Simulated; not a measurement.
# GaNi: strain energy, fitted

GaNi, Pm-3m, a = 2.918 Å. The structure is a Materials Project entry; whether it is the stable form wasn't checked. The program: PBE, PAW, 420 eV, Γ-centred 14×14×14 mesh on 2 atoms, Gaussian smearing 0.10 eV; no spin polarisation. Series: uniaxial strain along a, with b, c and atoms relaxed; x is the strain in per cent. y is the free energy over the unstrained cell, V0 = 12.424 Å³/atom.

| x (%) | y (meV/atom) |
| --- | --- |
| -6.0 | ? |
| -4.0 | 3.68 |
| -2.0 | 0.97 |
| 0.0 | 0.00 |
| 2.0 | 0.62 |
| 4.0 | 2.32 |
| 6.0 | 4.82 |

Problem. Fit y = c2 x² + c3 x³ to the other rows, turn c2 into a modulus, and predict the missing energy.

Solution. Least squares on the rows shown. y = 0.1909 x² − 0.009705 x³. In eV per unit strain² c2 is 1.909; this is Young's modulus along the axis (E = ½ Y V0 ε²): 2 × 1.909 × 160.2 / (12.424) = 49 GPa. With a term in x⁴ added, the coefficient of x² becomes 0.1824, 4 % less, which shows how far this figure hangs on the form. At x = -6.0 the fit asked for gives 8.97 meV/atom. The run gave 8.56 meV/atom, so the fit is 0.41 meV/atom too high, 4.8 % of the span of the series, against an rms of 0.08 meV/atom on the fitted rows. The row lies outside the fitted range. With a term in x⁴ added, a fit to the same known rows predicts 9.39 meV/atom, further off still.

Wall time of the runs with 2 atoms in the input, where recorded: PBE single point, 2.1 s; PBE cell relaxation (6 runs), 10 to 13 s each. They ran on one thread (processor not recorded). This isn't a like-for-like benchmark. The program was a development build.
